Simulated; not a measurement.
# LaRuSi (LaSiRu-type): a single-point run

The task is a single-point run on LaRuSi (LaSiRu-type). The structure is shown as the input types it.

Computed with an electronic-structure code (DFT PBE, scalar-relativistic, plane waves, PAW, unless a step's input says otherwise).

2 further runs of the same task are left out: 2 set aside as unsound or not needed.

## Step 1: The structure to begin with

The structure is tetragonal, space group P4/nmm (No. 129). Conventional cell: a = 4.234 Å, b = 4.234 Å, c = 7.002 Å, α = 90.00°, β = 90.00°, γ = 90.00°. Around La (site symmetry 4mm) lie 4 Ru at 3.09 Å and 6 Si at 3.17 to 3.56 Å. Around Si (site symmetry 4mm) lie 4 Ru at 2.43 Å and 6 La at 3.17 to 3.56 Å. Ru (site symmetry -4m2) is surrounded by 4 Si at 2.43 Å.

As a file:

```xyz
6
Lattice="4.2338 0.0000 0.0000 0.0000 4.2338 0.0000 0.0000 0.0000 7.0021" Properties=species:S:1:pos:R:3 pbc="T T T"
La    2.1169    0.0000    4.7532
La    0.0000    2.1169    2.2489
Si    2.1169    0.0000    1.1919
Si    0.0000    2.1169    5.8102
Ru    0.0000    0.0000    0.0000
Ru    2.1169    2.1169    0.0000
```

## Step 2: Running it

Input file input.yaml:

```yaml
crystal:
  lattice:
    - [4.233750687877, 8.908981754405e-34, -1.82229389604e-33]
    - [8.908981754405e-34, 4.233750687877, 7.289166889968e-34]
    - [-3.06297701168e-33, 1.225189343321e-33, 7.002135930272]
  atoms:
    - { symbol: La, position: [0.5, 1.524522964214e-35, 0.6788200404252] }
    - { symbol: La, position: [-2.682196807804e-34, 0.5, 0.3211799595748] }
    - { symbol: Si, position: [0.5, -3.049045928427e-35, 0.170224860771] }
    - { symbol: Si, position: [7.851286124431e-34, 0.5, 0.829775139229] }
    - { symbol: Ru, position: [-3.253906232257e-34, 1.524522964214e-35, -3.219860132545e-34] }
    - { symbol: Ru, position: [0.5, 0.5, 3.038459561697e-34] }
basis:
  ecutwfc: 420
  ecutrho_ratio: 4
kpoints:
  mp_grid: { grid: [6, 6, 4] }
hamiltonian:
  xc: pbe
scf:
  max_iter: 50
output:
  forces: true
  stress: true
```

Launch:

```
$ dft run input.yaml --threads 8 --pin off --max-ram 12288MiB --backend cpu --events-out ev --progress --plain --runs-dir out
```

Output:

```text
Error: YAML parse error: `scf.occupations.method` is required: fixed only where the cell keeps a band gap throughout the run, explicit beside scf.occupations.values (under evaluate: without them), else a smearing such as fermi_dirac (scf.occupations.width is optional; its entry in the input reference gives the default)
```

It took 0.03 s on 8 threads of Arm Neoverse V1, shared host; peak memory 0.022 GiB.

## Step 3: What went wrong

The program refused the input before any cycle. The line that matters: «`scf.occupations.method` is required: fixed only where the cell keeps a band gap throughout the run, explicit beside scf.occupations.values (under evaluate: without them) ...»

A required setting is missing, and the program won't guess it.

The cure: type what the message asks for.

## Step 4: Summary of results

| quantity | value |
| --- | --- |
| ending | refused |
| cause | required setting missing |

In words: No usable result came of this input.
